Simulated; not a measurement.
# Gradients around a point defect in ZnS with Ca replacing Zn

Defect: Ca replacing Zn, neutral cell, 48 atoms; a supercell of ZnS (space group P6_3mc) built from a structure deposited in the COD, with the ions relaxed around the defect (PBE).

Space group P3m1 (No. 156); a = 7.6240, c = 18.6900 Å, γ = 120.00°.

```
site  Wyckoff  site symmetry       x       y       z
 Zn1       3d            .m.  0.6656  0.8328  0.9990
 Zn2       1c            3m.  0.6667  0.3333  0.9944
 Zn5       3d            .m.  0.6569  0.8285  0.5049
 Zn6       1c            3m.  0.6667  0.3333  0.5005
 Zn9       3d            .m.  0.8311  0.1689  0.1615
Zn12       1b            3m.  0.3333  0.6667  0.1662
Zn13       1a            3m.  0.0000  0.0000  0.6653
Zn14       3d            .m.  0.9979  0.4989  0.6697
  Ca       1a            3m.  0.0000  0.0000  0.3419
Zn18       3d            .m.  0.9985  0.4993  0.3316
Zn21       3d            .m.  0.8347  0.1653  0.8331
Zn24       1b            3m.  0.3333  0.6667  0.8330
 S25       3d            .m.  0.6656  0.8328  0.1236
 S26       1c            3m.  0.6667  0.3333  0.1180
 S29       3d            .m.  0.6619  0.8310  0.6290
 S30       1c            3m.  0.6667  0.3333  0.6256
 S33       3d            .m.  0.8225  0.1775  0.2848
 S36       1b            3m.  0.3333  0.6667  0.2915
 S37       1a            3m.  0.0000  0.0000  0.7904
 S38       3d            .m.  0.9989  0.4995  0.7934
 S41       1a            3m.  0.0000  0.0000  0.4801
 S42       3d            .m.  0.0004  0.5002  0.4576
 S45       3d            .m.  0.8346  0.1654  0.9571
 S48       1b            3m.  0.3333  0.6667  0.9574
```

One atom of each set is listed.

Computed with an electronic-structure code: DFT, PBE, plane waves and PAW, scalar-relativistic, 420 eV cutoff, Γ-centred 3×3×1 k-points, Fermi–Dirac smearing 0.01 eV.

Conventions: |V_zz| ≥ |V_yy| ≥ |V_xx|, η = (V_xx − V_yy)/V_zz, C_Q = eQV_zz/h.

Moments used: Q(43Ca) = -40.80 mb; Q(33S) = -69.40 mb; Q(67Zn) = 122.0 mb.

The last gradient column comes from a run on the pure host: its own cell of 12 atoms at the same lattice, PBE, 8×8×2 k-points, ions relaxed with PBE. Small differences can come from the two k-meshes.

**Question.** What gradients do the nuclei at and around the defect feel?

**Answer.** The run is not spin-polarised.

| site | atoms alike | distance (Å) | to the next image (Å) | V_zz (10²¹ V/m²) | η | C_Q (MHz) | V_zz (η) in the pure host |
| --- | --- | --- | --- | --- | --- | --- | --- |
| Ca | 1 | 0.00 | 7.62 | -1.73 | 0.00 | 1.70 | Zn 0.051 (0.00) |
| S33 | 3 | 2.58 | 5.81 | -9.19 | 0.04 | 15.4 | 0.006 (0.00) |
| S41 | 1 | 2.58 | 8.05 | -9.65 | 0.00 | 16.2 | 0.075 (0.00) |
| Zn5 | 3 | 3.80 | 6.53 | -1.34 | 0.14 | -3.94 | -0.072 (0.00) |
| Zn18 | 3 | 3.82 | 3.82 | 1.51 | 0.91 | 4.46 | 0.051 (0.00) |
| Zn9 | 3 | 4.04 | 6.71 | -0.46 | 0.20 | -1.36 | 0.073 (0.00) |
| S42 | 3 | 4.38 | 4.38 | 0.83 | 0.15 | -1.39 | 0.075 (0.00) |
| S36 | 1 | 4.50 | 4.50 | -0.006 | 0.00 | 0.009 | 0.006 (0.00) |
| S25 | 3 | 4.64 | 7.11 | -0.49 | 0.22 | 0.823 | 0.16 (0.00) |
| Zn6 | 1 | 5.31 | 5.31 | -0.25 | 0.00 | -0.731 | -0.072 (0.00) |
| Zn12 | 1 | 5.49 | 5.49 | 0.076 | 0.00 | 0.225 | 0.073 (0.00) |
| S29 | 3 | 5.81 | 7.90 | -1.13 | 0.36 | 1.90 | 0.16 (0.00) |
| S38 | 3 | 9.26 | 9.26 | -0.49 | 0.10 | 0.818 | 0.006 (0.00) |
| Zn24 | 1 | 10.18 | 10.18 | 0.087 | 0.00 | 0.257 | 0.051 (0.00) |

The nearest sites are listed, then the nearest (where missing) and the farthest of each element: 14 of 24 sites, with |V_zz| up to 0.65 on the others.

Against the pure host, among the host's own atoms, the gradient tensor moves most on S41 at 2.58 Å, by 9.72 along its most changed direction (V_zz from 0.075 to -9.65); on Zn24, the farthest listed (10.18 Å), it moves by 0.04. On Zn9, S25 and S29 the largest value lies along another axis than in the host, so the two V_zz can't be compared directly. On S41 the defect's part outweighs the host's, and V_zz turns sign along the same axis.

The impurity has 4 S at 2.58 Å.

The defect repeats with the cell of 48 atoms, so it feels its images. Zn18, S42, S36, Zn6, Zn12, S38 and Zn24 lie about as near to a second image as to the first, so V_zz and η there (zeros too) aren't those beside a lone defect. The relaxation keeps the site symmetry 3m of the start, so the impurity can move only along its axis; a start off the site could end lower. Where η is near 1 the sign of V_zz means little.

Cost: of two timed runs behind this (inputs of 12 to 48 atoms), the shorter needed 1.7 min of wall time and the longer 3.4 min, on one thread of AMD EPYC 9R45 (Zen 5) or Arm Neoverse N1. Launch command: `dft run input.yaml --threads 1 --pin off --max-ram 3072MiB --backend cpu --events-out ev --progress --plain --runs-dir out`. The machines were shared with other jobs. The program was a development build.
